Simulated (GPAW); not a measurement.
Wanted: an ASE script for a GPAW 26.7.0 run.

| Item | Value |
| --- | --- |
| Task | equation of state |
| Functional | LDA |
| Potentials or basis | the program's PAW data sets (release 1.2.1) made for this functional |
| Cutoff | 600 eV |
| Basis | pw |
| k mesh | 7 × 7 × 7 |
| Occupations | fermi-dirac, width 0.05 eV |
| Spin | no spin polarisation |
| Maxiter | 150 |
| Eos scales | [0.94, 0.96, 0.98, 1.0, 1.02, 1.04, 1.06] |

Crystal: Ti3Sn.

```
Sn Ti
1.0
     4.15693    0.00000    0.00000
     0.00000    4.15693    0.00000
     0.00000    0.00000    4.15693
Sn Ti
1 3
Direct
  0.00000 0.00000 0.00000
  0.00000 0.50000 0.50000
  0.50000 0.00000 0.50000
  0.50000 0.50000 0.00000
```

Measurements of this composition are mostly on another form, of space group No. 194.

The input as run:

run.py

```python
from ase import Atoms
from ase.eos import EquationOfState
from ase.io import Trajectory
from ase.units import GPa
from gpaw import GPAW, PW

atoms = Atoms(['Sn', 'Ti', 'Ti', 'Ti'],
              cell=[[4.15692889, 0.0, 0.0],
                    [0.0, 4.15692889, 0.0],
                    [0.0, 0.0, 4.15692889]],
              scaled_positions=[[0.0, 0.0, 0.0],
                                [0.0, 0.5, 0.5],
                                [0.5, 0.0, 0.5],
                                [0.5, 0.5, 0.0]],
              pbc=True)

traj = Trajectory('eos.traj', 'w')
volumes, energies = [], []
for x in [0.94, 0.96, 0.98, 1.0, 1.02, 1.04, 1.06]:
    a = atoms.copy()
    a.set_cell(atoms.cell * x**(1 / 3), scale_atoms=True)
    calc = GPAW(mode=PW(600),
                xc='LDA',
                kpts={'size': (7, 7, 7), 'gamma': True},
                occupations={'name': 'fermi-dirac', 'width': 0.05},
                nbands=44,
                convergence={'density': 1e-05, 'energy': 1e-05},
                maxiter=150,
                txt=f'eos-{x:.2f}.txt')
    a.calc = calc
    energies.append(a.get_potential_energy(force_consistent=True))
    volumes.append(a.get_volume())
    p = -a.get_stress()[:3].mean() / GPa
    calc.write(f'eos-{x:.2f}.gpw')
    traj.write(a)
    print(f'{x:.2f} {volumes[-1]:10.4f} A^3 {energies[-1]:14.6f} eV {p:9.3f} GPa', flush=True)

v0, e0, B = EquationOfState(volumes, energies, eos='birchmurnaghan').fit()
print(f'V0 = {v0:.4f} A^3, E0 = {e0:.6f} eV, B0 = {B / GPa:.2f} GPa')
```

Potentials or basis: the program's PAW data sets (release 1.2.1) made for this functional, pw.

Run with:

```sh
$ OMP_NUM_THREADS=1 python run.py
```

It gave:

- Equilibrium volume: 16.85 Å³/atom (rough: see the caveat)
- Bulk modulus: 132 GPa (rough)

Caveat: the minimum lies near or beyond the end of the volumes run.

Run time: 4.7 min on 1 thread of Arm Neoverse V1, on a shared host, peak memory 0.35 GiB.
